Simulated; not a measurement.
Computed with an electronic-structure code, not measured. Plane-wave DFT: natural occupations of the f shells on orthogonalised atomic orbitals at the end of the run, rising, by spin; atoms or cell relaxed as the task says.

```
cell
1.0
     6.8341    0.0000    0.0000
     0.0000    6.8341    0.0000
     0.0000    0.0000    6.8341
As Eu Pd
6 3 6
Direct
  0.4732 0.1863 0.6119
  0.3258 0.7810 0.2325
  0.8027 0.0745 0.0058
  0.9887 0.4151 0.9501
  0.3689 0.5984 0.9372
  0.1940 0.2816 0.4134
  0.9921 0.7487 0.6561
  0.7087 0.4090 0.2915
  0.3238 0.1456 0.0191
  0.9113 0.1758 0.6156
  0.6757 0.9708 0.3442
  0.5585 0.8881 0.7707
  0.3899 0.6099 0.5294
  0.9593 0.7697 0.0722
  0.6808 0.4607 0.7753
```

Starting moments (μB): Eu number 1 7.4, Eu number 2 7.4, Eu number 3 7.4; others 0.

| quantity | value |
| --- | --- |
| cell charge | 0 e |
| spin | collinear |
| scf start | atoms |
| lower state search | off |
| functional | PBE |
| wave cutoff | 420 eV |
| k mesh | 1, 1, 1 |
| k shift | 0, 0, 0 mesh steps |
| gaussian smearing | 0.05 eV |
| task | relax cell and atoms |

Problem. How are the f shells occupied at the end?

Solution. 

```json
{"shell atom": "7", "shell element": "Eu", "shell spin": "up", "shell occupation 1 (e)": "0.9", "shell occupation 2 (e)": "0.98", "shell occupation 3 (e)": "0.99", "shell occupation 4 (e)": "0.99", "shell occupation 5 (e)": "1", "shell occupation 6 (e)": "1", "shell occupation 7 (e)": "1"}
{"shell atom": "7", "shell element": "Eu", "shell spin": "down", "shell occupation 1 (e)": "0", "shell occupation 2 (e)": "0", "shell occupation 3 (e)": "0", "shell occupation 4 (e)": "0", "shell occupation 5 (e)": "0", "shell occupation 6 (e)": "0.01", "shell occupation 7 (e)": "0.01"}
{"shell atom": "8", "shell element": "Eu", "shell spin": "up", "shell occupation 1 (e)": "0.94", "shell occupation 2 (e)": "0.96", "shell occupation 3 (e)": "0.98", "shell occupation 4 (e)": "0.99", "shell occupation 5 (e)": "0.99", "shell occupation 6 (e)": "0.99", "shell occupation 7 (e)": "1"}
{"shell atom": "8", "shell element": "Eu", "shell spin": "down", "shell occupation 1 (e)": "0", "shell occupation 2 (e)": "0", "shell occupation 3 (e)": "0", "shell occupation 4 (e)": "0", "shell occupation 5 (e)": "0.01", "shell occupation 6 (e)": "0.01", "shell occupation 7 (e)": "0.01"}
{"shell atom": "9", "shell element": "Eu", "shell spin": "up", "shell occupation 1 (e)": "0.88", "shell occupation 2 (e)": "0.93", "shell occupation 3 (e)": "0.97", "shell occupation 4 (e)": "0.98", "shell occupation 5 (e)": "0.99", "shell occupation 6 (e)": "1", "shell occupation 7 (e)": "1"}
{"shell atom": "9", "shell element": "Eu", "shell spin": "down", "shell occupation 1 (e)": "0", "shell occupation 2 (e)": "0", "shell occupation 3 (e)": "0.01", "shell occupation 4 (e)": "0.01", "shell occupation 5 (e)": "0.01", "shell occupation 6 (e)": "0.01", "shell occupation 7 (e)": "0.01"}
```

Caveats: 4f shell without a U, which puts 4f levels too near the Fermi level; coarse k mesh; occupations loosely converged; open f or d shells may hold a state above the lowest.

Run times: of two timed runs behind this (PBE cell relaxation; inputs of 5 to 15 atoms), the shorter took 26 s of wall time and the longer 3.7 min, on 8 threads of Arm Neoverse V1. Launch command: `dft run input.yaml --threads 8 --pin off --max-ram 14336MiB --backend cpu --events-out ev --progress --plain --runs-dir out`. The hosts were shared, so the times are rough. The program was a development build.
